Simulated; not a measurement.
**Relaxing SrAlSi**

Theory: DFT PBEsol, scalar-relativistic, plane waves, PAW. Run with 420 eV cutoff, 12×12×10 k-mesh, Gaussian smearing of 0.10 eV, no spin polarisation.

What was changed: uniaxial strain along c, with a, b and atoms relaxed: +3.0 %.

Input:

```yaml
crystal:
  lattice:
    - [4.2100096599, 0.0, 0.0]
    - [-2.1050048299, 3.6459753156, 0.0]
    - [0.0, 0.0, 4.7749892012]
  atoms:
    - { symbol: Sr, position: [-3.21e-08, 3.21e-08, 0.0] }
    - { symbol: Al, position: [0.6666666809, 0.3333333191, 0.5] }
    - { symbol: Si, position: [0.3333333511, 0.6666666489, 0.5] }
basis:
  ecutwfc: 420
kpoints:
  mp_grid: { grid: [12, 12, 10] }
hamiltonian:
  xc: pbesol
scf:
  occupations: { method: gaussian, width: 0.1 }
output:
  forces: true
  stress: true
  eigenvalues: true
relax:
  adjacent_minimum: "off"
  f_tol: 0.008
  max_steps: 40
  cell: { stress_tol: 0.05, fix: [c, angles] }
```

F is the free energy. Steps run on the plane waves of an earlier cell, but the last one, and at times one on the way, on a freshly chosen basis, so a repeated geometry can differ a little in energy. The held parts of the cell keep their stress, so P needn't end at zero.

Steps:

| step | F − F(1) (eV) | largest force component (eV/Å) | V (Å³/atom) | P (GPa) |
| --- | --- | --- | --- | --- |
| 1 | 0.0000 | 0.000 | 24.431 | -0.04 |
| 2 | -0.0015 | 0.000 | 24.607 | -0.53 |
| 3 | -0.0015 | 0.000 | 24.640 | -0.63 |
| 4 | -0.0016 | 0.000 | 24.640 | -0.62 |

Relaxed structure:

```xyz
3
Lattice="4.2280 0.0000 0.0000 -2.1140 3.6615 0.0000 0.0000 0.0000 4.7750" Properties=species:S:1:pos:R:3 pbc="T T T"
Sr    0.0000    0.0000    0.0000
Al    2.1140    1.2205    2.3875
Si    0.0000    2.4410    2.3875
```

Symmetry: P-6m2, No. 187, hexagonal system. Conventional cell: a = 4.228 Å, b = 4.228 Å, c = 4.775 Å, α = 90.00°, β = 90.00°, γ = 120.00°. Sr (site symmetry -6m2) is surrounded by 6 Al at 3.41 Å and 6 Si at 3.41 Å. Al (site symmetry -6m2) has 3 Si at 2.44 Å as nearest neighbours. Si (site symmetry -6m2) has 3 Al at 2.44 Å as nearest neighbours.

The run converged. The run took roughly 90 core-seconds.